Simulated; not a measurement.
ZrB:

```xyz
2
Lattice="0.0000 2.3250 2.3250 2.3250 0.0000 2.3250 2.3250 2.3250 0.0000" Properties=species:S:1:pos:R:3 pbc="T T T"
Zr    0.0000    0.0000    0.0000
B     2.3250    2.3250    2.3250
```

* Program: an electronic-structure code
* Task: relaxation of cell and atoms
* Functional: PBE
* Potentials or basis: built-in PAW
* Cutoff: 420 eV (not typed: the program's choice for these potentials)
* k mesh: 10 × 10 × 10
* Occupations: fermi-dirac, width 0.05 eV
* Spin: no spin polarisation

At the start: volume 12.57 Å³/atom.

**Question.** Where does the relaxation end?

**Answer.** It ends after 7 steps and the volume is 14.74 Å³/atom (+17.3 %); space group Fm-3m (No. 225, to 0.05 Å).

Step by step:
| step | energy change (eV) | largest force (eV/Å) | volume (Å³) |
| --- | --- | --- | --- |
| 1 | 0.0000 | 0.0000 | 25.14 |
| 2 | -0.4043 | 0.0000 | 28.99 |
| 3 | -0.4076 | 0.0000 | 29.36 |
| 4 | -0.4077 | 0.0000 | 29.45 |
| 5 | -0.4121 | 0.0000 | 29.45 |
| 6 | -0.4121 | 0.0000 | 29.48 |
| 7 | -0.4121 | 0.0000 | 29.48 |

Final structure:
```yaml
crystal:
  lattice:
    - [0.00000, 2.45187, 2.45187]
    - [2.45187, 0.00000, 2.45187]
    - [2.45187, 2.45187, 0.00000]
  atoms:
    - { symbol: Zr, position: [0.00000, 0.00000, 0.00000] }
    - { symbol: B, position: [0.50000, 0.50000, 0.50000] }
```

Caveat: the volume moved by over 15 %; the plane-wave basis is chosen anew once the cell has moved, so the energies of steps on either side of that aren't comparable; the volume moved by +17 % from the deposited cell, more than functionals usually miss.

The PBE cell relaxation behind this (2 atoms in its input) needed 5.4 s of wall time on 2 threads of Arm Neoverse V1, with a peak memory of 0.31 GiB. The command was `dft run input.yaml --threads 2 --pin off --max-ram 5632MiB --backend cpu --events-out ev --progress --plain --runs-dir out`. The host was shared, so the time is rough. The program was a development build.
